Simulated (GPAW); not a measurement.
# LuN (Fm-3m) in GPAW: equation of state with LDA

Aim: the equation of state of LuN with LDA.

Program: GPAW 26.7.0. These are calculated values, not measurements. Logs are shortened: lines on timing, memory, paths and dates and some standing lists are left out, and cuts for length are marked. The log counts tension as positive stress, the text compression.

## (1) The crystal as given

Symmetry: Fm-3m, No. 225, cubic system. Conventional cell: a = 4.766 Å, b = 4.766 Å, c = 4.766 Å, α = 90.00°, β = 90.00°, γ = 90.00°. Lu (site symmetry m-3m) is surrounded by 6 N at 2.38 Å. N (site symmetry m-3m) is surrounded by 6 Lu at 2.38 Å.

## (2) Equation of state, LDA

run.py reads:

```python
from ase import Atoms
from ase.eos import EquationOfState
from ase.io import Trajectory
from ase.units import GPa
from gpaw import GPAW, PW

atoms = Atoms(['Lu', 'N'],
              cell=[[0.0, 2.383, 2.383],
                    [2.383, 0.0, 2.383],
                    [2.383, 2.383, 0.0]],
              scaled_positions=[[0.0, 0.0, 0.0],
                                [0.5, 0.5, 0.5]],
              pbc=True)

traj = Trajectory('eos.traj', 'w')
volumes, energies = [], []
for x in [0.94, 0.96, 0.98, 1.0, 1.02, 1.04, 1.06]:
    a = atoms.copy()
    a.set_cell(atoms.cell * x**(1 / 3), scale_atoms=True)
    calc = GPAW(mode=PW(800),
                xc='LDA',
                kpts={'size': (10, 10, 10), 'gamma': True},
                occupations={'name': 'fermi-dirac', 'width': 0.05},
                nbands=29,
                convergence={'density': 1e-05, 'energy': 1e-05},
                maxiter=150,
                txt=f'eos-{x:.2f}.txt')
    a.calc = calc
    energies.append(a.get_potential_energy(force_consistent=True))
    volumes.append(a.get_volume())
    p = -a.get_stress()[:3].mean() / GPa
    calc.write(f'eos-{x:.2f}.gpw')
    traj.write(a)
    print(f'{x:.2f} {volumes[-1]:10.4f} A^3 {energies[-1]:14.6f} eV {p:9.3f} GPa', flush=True)

v0, e0, B = EquationOfState(volumes, energies, eos='birchmurnaghan').fit()
print(f'V0 = {v0:.4f} A^3, E0 = {e0:.6f} eV, B0 = {B / GPa:.2f} GPa')
```

Potentials or basis: the program's PAW data sets (release 1.2.1) made for this functional, pw.

Run with:

```console
OMP_NUM_THREADS=1 python run.py
```

Output:

```text
__  _  _
 | _ |_)|_||  |
 |__||  | ||/\| - 26.7.0

Input parameters:
  mode=PW(ecut=800.0),
  convergence={'density': 1e-05, 'energy': 1e-05},
  kpts=MonkhorstPack(size=(10, 10, 10), gamma=True),
  maxiter=150,
  nbands=29,
  occupations=Occupations(name='fermi-dirac', width=0.05),
  xc=XC(name='LDA')

Diagonalizing LCAO Hamiltonian
Converting LCAO to pw mode

               N

       Lu

Atoms  # Å, Bohr magnetons
|   | symbol |        x |        y |        z |    initial magnetic moments |
|---|--------|----------|----------|----------|-----------------------------|
| 0 |     Lu | 0.000000 | 0.000000 | 0.000000 | ( 0.0000,  0.0000,  0.0000) |
| 1 |      N | 2.334354 | 2.334354 | 2.334354 | ( 0.0000,  0.0000,  0.0000) |

Unit cell  # Å
| periodic |        x |        y |        z |  lengths |    angles |
|----------|----------|----------|----------|----------|-----------|
|      yes | 0.000000 | 2.334354 | 2.334354 | 3.301275 | 60.000000 |
|      yes | 2.334354 | 0.000000 | 2.334354 | 3.301275 | 60.000000 |
|      yes | 2.334354 | 2.334354 | 0.000000 | 3.301275 | 60.000000 |

Number of symmetries: 48
Symmetry operations  # r_c * U_cc + t_c -> r_c
|    | kind |            matrix            |
|----|------|------------------------------|
|  0 |  σ   |  1, 0, 0,  1, 0,-1,  1,-1, 0 |
|  1 |  C2  |  1, 0, 0,  1,-1, 0,  1, 0,-1 |
|  2 |  E   |  1, 0, 0,  0, 1, 0,  0, 0, 1 |
|  3 |  σ   |  1, 0, 0,  0, 0, 1,  0, 1, 0 |
|  4 |  C4  |  1, 0,-1,  1, 0, 0,  1,-1, 0 |
|  5 |  S6  |  1, 0,-1,  1,-1, 0,  1, 0, 0 |
|  6 |  σ   |  1, 0,-1,  0, 1,-1,  0, 0,-1 |
|  7 |  C3  |  1, 0,-1,  0, 0,-1,  0, 1,-1 |
|  8 |  S6  |  1,-1, 0,  1, 0, 0,  1, 0,-1 |
|  9 |  C4  |  1,-1, 0,  1, 0,-1,  1, 0, 0 |
| 10 |  C3  |  1,-1, 0,  0,-1, 1,  0,-1, 0 |
| 11 |  σ   |  1,-1, 0,  0,-1, 0,  0,-1, 1 |
| 12 |  σ   |  0, 1, 0,  1, 0, 0,  0, 0, 1 |
| 13 |  C4  |  0, 1, 0,  0, 1,-1, -1, 1, 0 |
| 14 |  C3  |  0, 1, 0,  0, 0, 1,  1, 0, 0 |
| 15 |  S6  |  0, 1, 0, -1, 1, 0,  0, 1,-1 |
| 16 |  C2  |  0, 1,-1,  1, 0,-1,  0, 0,-1 |
| 17 |  σ   |  0, 1,-1,  0, 1, 0, -1, 1, 0 |
| 18 |  S4  |  0, 1,-1,  0, 0,-1,  1, 0,-1 |
| 19 |  C4  |  0, 1,-1, -1, 1, 0,  0, 1, 0 |
| 20 |  C3  |  0, 0, 1,  1, 0, 0,  0, 1, 0 |
| 21 |  σ   |  0, 0, 1,  0, 1, 0,  1, 0, 0 |
| 22 |  S6  |  0, 0, 1,  0,-1, 1, -1, 0, 1 |
| 23 |  C4  |  0, 0, 1, -1, 0, 1,  0,-1, 1 |
| 24 |  S4  |  0, 0,-1,  1, 0,-1,  0, 1,-1 |
| 25 |  C3  |  0, 0,-1,  0, 1,-1,  1, 0,-1 |
| 26 |  C2  |  0, 0,-1,  0,-1, 0, -1, 0, 0 |
| 27 |  S6  |  0, 0,-1, -1, 0, 0,  0,-1, 0 |
| 28 |  S4  |  0,-1, 1,  1,-1, 0,  0,-1, 0 |
| 29 |  C4  |  0,-1, 1,  0, 0, 1, -1, 0, 1 |
| 30 |  C2  |  0,-1, 1,  0,-1, 0,  1,-1, 0 |
| 31 |  σ   |  0,-1, 1, -1, 0, 1,  0, 0, 1 |
| 32 |  C3  |  0,-1, 0,  1,-1, 0,  0,-1, 1 |
| 33 |  S6  |  0,-1, 0,  0, 0,-1, -1, 0, 0 |
| 34 |  S4  |  0,-1, 0,  0,-1, 1,  1,-1, 0 |
| 35 |  C2  |  0,-1, 0, -1, 0, 0,  0, 0,-1 |
| 36 |  C2  | -1, 1, 0,  0, 1, 0,  0, 1,-1 |
| 37 |  S6  | -1, 1, 0,  0, 1,-1,  0, 1, 0 |
| 38 |  S4  | -1, 1, 0, -1, 0, 1, -1, 0, 0 |
| 39 |  C3  | -1, 1, 0, -1, 0, 0, -1, 0, 1 |
| 40 |  S6  | -1, 0, 1,  0, 0, 1,  0,-1, 1 |
| 41 |  C2  | -1, 0, 1,  0,-1, 1,  0, 0, 1 |
| 42 |  C3  | -1, 0, 1, -1, 1, 0, -1, 0, 0 |
| 43 |  S4  | -1, 0, 1, -1, 0, 0, -1, 1, 0 |
| 44 |  C2  | -1, 0, 0,  0, 0,-1,  0,-1, 0 |
| 45 |  i   | -1, 0, 0,  0,-1, 0,  0, 0,-1 |
| 46 |  σ   | -1, 0, 0, -1, 1, 0, -1, 0, 1 |
| 47 |  C2  | -1, 0, 0, -1, 0, 1, -1, 1, 0 |

BZ-sampling:
  Number of BZ points: 1000
  Number of IBZ points: 47

  Monkhorst-Pack size: [10, 10, 10]
  Monkhorst-Pack shift: [0.05, 0.05, 0.05]

K-points  # in reciprocal-cell coordinates
|     |                                coordinates |     weight |
|-----|--------------------------------------------|------------|
|   0 | (  0.00000000,   0.00000000,   0.00000000) | 0.00100000 |
|   1 | (  0.10000000,   0.10000000,   0.00000000) | 0.00600000 |
|   2 | (  0.10000000,   0.10000000,   0.10000000) | 0.00800000 |
|   3 | (  0.20000000,   0.10000000,   0.10000000) | 0.01200000 |
|   4 | (  0.20000000,   0.20000000,   0.00000000) | 0.00600000 |
|   5 | (  0.20000000,   0.20000000,   0.10000000) | 0.02400000 |
|   6 | (  0.20000000,   0.20000000,   0.20000000) | 0.00800000 |
|   7 | (  0.30000000,   0.20000000,   0.10000000) | 0.02400000 |
|   8 | (  0.30000000,   0.20000000,   0.20000000) | 0.02400000 |
|   9 | (  0.30000000,   0.30000000,   0.00000000) | 0.00600000 |
| ... |                                            |            |
|  46 | (  0.50000000,   0.50000000,   0.50000000) | 0.00400000 |

Plane wave coefficients: 1326
Cutoff: 800.0 eV

Spin-components: 1 (collinear spins)
Bands:           29
Projectors:      13
Spin-degeneracy: 2
Datatype:        complex128

Parallelization:
  kpt:    1
  domain: 1
  band:   1

Density:
  Valence electrons: 30.0
  Components: 1
  Grid points: [24 24 24]
  Charge: 0.0  # |e|

Potential:
  Grid points: [24 24 24]

species:
  Lu:
    name:    Lutetium
    Z:       71.0
    valence: 25
    core:    46
    charge:  0.0  # [|e|]
    compensation charges:
      type: gauss
      rc: 0.35  # [Å]
      lmax: 2
    cutoffs:
      filter: 1.17  # [Å]
      core: 1.59  # [Å]
    projectors
    | kind |    occ | energy [eV] | rcut [Å] |
    |------|--------|-------------|----------|
    |   5s |  2.000 |     -61.195 |    1.164 |
    |   6s |  2.000 |      -4.801 |    1.164 |
    |   5p |  6.000 |     -31.786 |    1.164 |
    |   6p |  0.000 |      -1.396 |    1.164 |
    |   5d |  1.000 |      -1.916 |    1.164 |
    |   4f | 14.000 |      -9.801 |    1.164 |
    |    d |        |      25.296 |    1.164 |
    |    f |        |      17.411 |    1.164 |

    Using partial waves for Lu as LCAO basis

  N:
    name:    Nitrogen
    Z:       7.0
    valence: 5
    core:    2
    charge:  0.0  # [|e|]
    compensation charges:
      type: gauss
      rc: 0.18  # [Å]
      lmax: 2
    cutoffs:
      filter: 1.11  # [Å]
      core: 0.96  # [Å]
    projectors
    | kind |    occ | energy [eV] | rcut [Å] |
    |------|--------|-------------|----------|
    |   2s |  2.000 |     -18.420 |    0.603 |
    |   2p |  3.000 |      -7.237 |    0.529 |
    |    s |        |       8.791 |    0.603 |
    |    p |        |      19.974 |    0.529 |
    |    d |        |       0.000 |    0.577 |

    Using partial waves for N as LCAO basis

Reference energy: -397518.033518  # eV

eigensolver:
  PPCG
  Converge bands: occupied
  niter=2

density mixing:
  MSR1-Mixer
  Pratt-step length: 0.05
  Maximum mixing coefficient: 0.75
  Old densities: 10
  SVD Regularization: 0.005
  Good broyden scale: 1.0
  Trust region scale: 1.0
  Backstep threshold: 4.0
  History deletion threshold: 6.0
  Fourier metric: weight=20.0, sigma=0.015

occupation numbers:
  Fermi-Dirac:
    width: 0.0500  # eV

poisson solver:
  ecut: 6400.0  # eV

xc functional:
  name: None

convergence criteria:
- Maximum integral of absolute [dens]ity change: 1e-05 electrons / valence electron
- Maximum [total energy] change in last 3 cyles: 1e-05 eV / valence electron
- Maximum integral of absolute [eigenst]ate change: 4e-08 eV^2 / valence electron
maximum number of iterations: 150

SCF iterations
|iter     | |      energy | eigst |  dens |
|---------|-|-------------|-------|-------|
|iter:   1| |  -20.060280 | -0.69 |       |
|iter:   2| |  -19.340971 | -2.77 | -1.10 |
|iter:   3| |  -17.866054 | -1.90 | -1.17 |
|iter:   4| |  -17.852450 | -3.49 | -1.80 |
|iter:   5| |  -17.849102 | -3.68 | -1.98 |
|iter:   6| |  -17.848634 | -4.56 | -3.03 |
|iter:   7| |  -17.848650 | -6.77 | -3.32 |
|iter:   8| |  -17.848659c| -6.31 | -3.51 |
|iter:   9| |  -17.848660c| -7.59c| -4.63 |
|iter:  10| |  -17.848660c| -7.53c| -5.17c|

Converged in 10 steps
Energy contributions relative to reference atoms: (reference = -397518.033518)

Energy contributions:
  Kinetic:           5.466481
  Coulomb:          -5.166508
  Zero:             -0.052289
  External:          0.000000
  Xc:              -18.095781
  Entropy:          -0.001127
  Spinorbit:         0.000000
  ----------------------------
  Free energy:     -17.849223
  Extrapolated:    -17.848660

dipole moment: (-21.390482, -21.390482, -21.390482)  # |e|*Ang

Fermi level: 10.791
Eigenvalues  # (at kpt = [0.000, 0.000, 0.000])
| band index |      eig [eV] | occ [0-2] |
|------------|---------------|-----------|
|          0 |       -43.526 |     2.000 |
|        ... |               |           |
|          4 |        -3.185 |     2.000 |
|          5 |         7.372 |     2.000 |
|          6 |         7.372 |     2.000 |
|          7 |         7.372 |     2.000 |
|          8 |         7.612 |     2.000 |
|          9 |         7.817 |     2.000 |
[... 8 lines left out ...]
|         18 |        14.815 |     0.000 |
|         19 |        16.470 |     0.000 |
|        ... |               |           |
|         28 |        41.176 |     0.000 |

No gap
No difference between direct/indirect transitions

Stress tensor  # eV/Ang^3
|         x |         y |         z |
|-----------|-----------|-----------|
|  0.009586 | -0.000000 | -0.000000 |
| -0.000000 |  0.009586 | -0.000000 |
| -0.000000 | -0.000000 |  0.009586 |

# Writing to eos-0.94.gpw (mode='')
```

Run time: 5.5 min. Hardware: 1 thread of Arm Neoverse V1, shared host; peak memory 0.41 GiB.

What came out:

```yaml
Equilibrium_volume: "12.67 Å³/atom (rough: see the caveat)"
Bulk_modulus: 199 GPa (rough)
```

Energy against volume, from the lowest point:
```tsv
volume (Å³/atom)	energy (meV/atom)
12.720	0.00
12.991	4.79
13.262	15.91
13.532	32.63
13.803	54.55
14.074	80.93
14.344	111.47
```

Caveat: one-centre terms of the f shell are cut off; the minimum lies near or beyond the end of the volumes run. The run has no spin-orbit coupling, so splittings on Lu are missing.
